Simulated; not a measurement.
**Zone-centre phonons of RbCl at 31 GPa: input and output**

The calculation used DFT PBE, scalar-relativistic, plane waves, PAW.

It can be run as:
```bash
dft run input.yaml --threads 1 --pin off --backend cpu --events-out ev --progress --plain --runs-dir out  # memory cap (--max-ram) not shown
```

Input (bare energies are in eV):
```yaml
crystal:
  lattice:
    - [3.3635709574, 0.0, 0.0]
    - [0.0, 3.3635709574, 0.0]
    - [0.0, 0.0, 3.3635709574]
  atoms:
    - { symbol: Rb, position: [0.0, 0.0, 0.0] }
    - { symbol: Cl, position: [0.5, 0.5, 0.5] }
basis:
  ecutwfc: 420
kpoints:
  mp_grid: { grid: [6, 6, 6] }
hamiltonian:
  xc: pbe
scf:
  occupations: { method: fixed }
output:
  eigenvalues: true
phonons:
  method: dfpt
  dielectric: true
  rigid_motions: translations
  eigenvectors: true
```

The end of the output:
```
--- Phonons (Γ-DFPT): 2 representative perturbations + reference, on 40 of 216 k-points (Σ response iterations 6) ---
  k mesh reduced under 8 symmetry operations, with k and −k counted as one. Each operation leaves every solved perturbation unchanged. A smaller set is not considered because the run solves the response ...
  ASR residual: 4.871e-4 → 0.000e0 eV/Å²; symmetrization residual: 1.653e-6 eV/Å²
  ASR residual per site (eV/Å²): 4.87e-4 1.71e-4
  Γ frequencies (cm⁻¹): 0.00 0.00 0.00 264.63 264.63 264.63
  ε∞ (high-frequency dielectric tensor):
        3.568559     0.000000     0.000000
        0.000000     3.568559     0.000000
        0.000000     0.000000     3.568559
  ε⁰ (static dielectric tensor: ions relaxed, cell fixed):
        4.749273     0.000000    -0.000000
        0.000000     4.749273     0.000000
       -0.000000     0.000000     4.749273
  ε⁰ − ε∞ (ionic part):
        1.180714     0.000000    -0.000000
        0.000000     1.180714     0.000000
       -0.000000     0.000000     1.180714
  softest optical mode at Γ: 264.63 cm⁻¹; the repairs (sum rule, projections) moved no ω² at Γ by more than (1.28 cm⁻¹)²
  Born effective charges Z* (e; rows j = field, columns β = displacement):
    site 0:
         1.26582    0.00000   -0.00000
        -0.00000    1.26582   -0.00000
         0.00000   -0.00000    1.26582
    site 1:
        -1.26582   -0.00000    0.00000
         0.00000   -1.26582    0.00000
         0.00000    0.00000   -1.26582
  Z* charge neutrality: 4.088e-3 e pre-enforcement
  solved inside a basis spanned on kpoints, on 6×6×6 k-points, its susceptibility summed on 10×10×10: ε∞ is read to err by 9.9e-3, Z* by 1.2e-2 e (field_mesh: kpoints solves on kpoints); Z* is corrected for ...
  optical modes at Γ without the LO–TO term, one row a degenerate level:
      ω (cm⁻¹) modes IR ((D/Å)²/amu)
        264.63      3             4.4259
  optical modes at Γ + LO–TO along q̂ = [1.0000, 0.0000, 0.0000]:
      ω (cm⁻¹) modes IR ((D/Å)²/amu)
        264.63      2             2.9506
        305.29      1             1.4753
  optical modes at Γ + LO–TO along q̂ = [0.0000, 1.0000, 0.0000]:
      ω (cm⁻¹) modes IR ((D/Å)²/amu)
        264.63      2             2.9506
        305.29      1             1.4753
  optical modes at Γ + LO–TO along q̂ = [0.0000, 0.0000, 1.0000]:
      ω (cm⁻¹) modes IR ((D/Å)²/amu)
        264.63      2             2.9506
        305.29      1             1.4753
```

Other phases may be more stable at this pressure.

This CsCl-type form isn't the usual stable structure of the compound at low pressure.

Cost: the PBE phonon run behind this needed 11 s on one thread (processor not recorded). The program was a development build.
